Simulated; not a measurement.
# MnSe (Fm-3m) on spinors, without spin–orbit coupling

```xyz
4
Lattice="0.0000 2.7200 2.7200 -2.7200 2.7200 0.0000 -2.7200 -2.7200 5.4400" Properties=species:S:1:pos:R:3 pbc="T T T"
Mn    0.0000    0.0000    0.0000
Mn   -2.7200    0.0000    2.7200
Se   -2.7200    0.0000    5.4400
Se   -2.7200    2.7200    2.7200
```

The source of the geometry is a structure as deposited in COD (the entry's cell lengths or inner coordinates differ somewhat from later room-temperature determinations), repeated to hold the magnetic orders; atoms and cell stay fixed.

Common settings: PBE, 10×10×10 k mesh, Fermi–Dirac smearing of 0.03 eV. PAW means the program on its default frozen-core files; LAPW is all-electron LAPW. Site moments are integrated in spheres about the atoms, whose radii differ between the methods. Start moments of the first PAW run (μB): Mn1 4.3, Mn2 4.3.

The runs use spinors without spin–orbit coupling. In the held states a penalty keeps the direction of every atom that starts with a moment, the untilted ones along z, with sizes free, and the energy is taken at the target. Energies count from the run that starts parallel.

```
                             state  ΔF PAW (meV/atom)  ΔF LAPW (meV/atom)  largest moment, PAW (μB)  size of M, PAW (μB/cell)  directions kept
       parallel moments on spinors                0.0                 0.0                      4.27                      9.44              yes
 Mn2 tilted by 30° from z and held               -3.5                -3.5                      4.27                      9.11              yes
 Mn2 tilted by 60° from z and held              -14.7                   –                      4.26                      8.19              yes
 Mn2 tilted by 90° from z and held              -31.6                   –                      4.25                      6.70              yes
Mn2 tilted by 120° from z and held              -47.7               -47.9                      4.22                      4.72              yes
Mn2 tilted by 150° from z and held                  ?                   –                      4.20                         ?              yes
        start Mn1↑ Mn2↓ on spinors              -61.5               -61.7                      4.20                      0.00              yes
```

Problem. What belongs in the row "Mn2 tilted by 150° from z and held", column "ΔF PAW (meV/atom)"?

Solution. -58.0.

Problem. Give the missing entry: row "Mn2 tilted by 150° from z and held", column "size of M, PAW (μB/cell)".

Solution. 2.41.

Problem. Fit ΔF(θ) = A(1 − cos θ) + B sin²θ to the PAW points, the reversed state at 180° included. How well does a Heisenberg model do?

Solution. A = -31.0 and B = -0.3 meV/atom, with a worst miss of 1.1 meV/atom. B is small beside A, so bilinear exchange describes the turn well.

For the state «Mn2 tilted by 30° from z and held», by PAW: Site moments (μB): Mn1 (-0.01, 0.00, 4.27); Mn2 (2.14, 0.00, 3.69); Se3 (0.03, 0.00, 0.11); Se4 (0.03, 0.00, 0.11). Cell moment 9.11 μB.

The runs typed with the search for lower states off end where their start leads. None of this fixes the real material's magnetic order: only patterns that fit the cell were computed, at zero temperature, with a functional that can overstate moments.

Timing: 11 timed runs behind this (inputs of 4 atoms) took 72 s to 13 min of wall time each (median 1.9 min), on 2 threads of Intel Xeon Platinum 8259CL (Skylake/Cascade Lake). Launch command: `dft run input.yaml --threads 2 --pin off --max-ram 6144MiB --backend cpu --events-out ev --progress --plain --runs-dir out`. The hosts were shared with other jobs. The program was a development build.
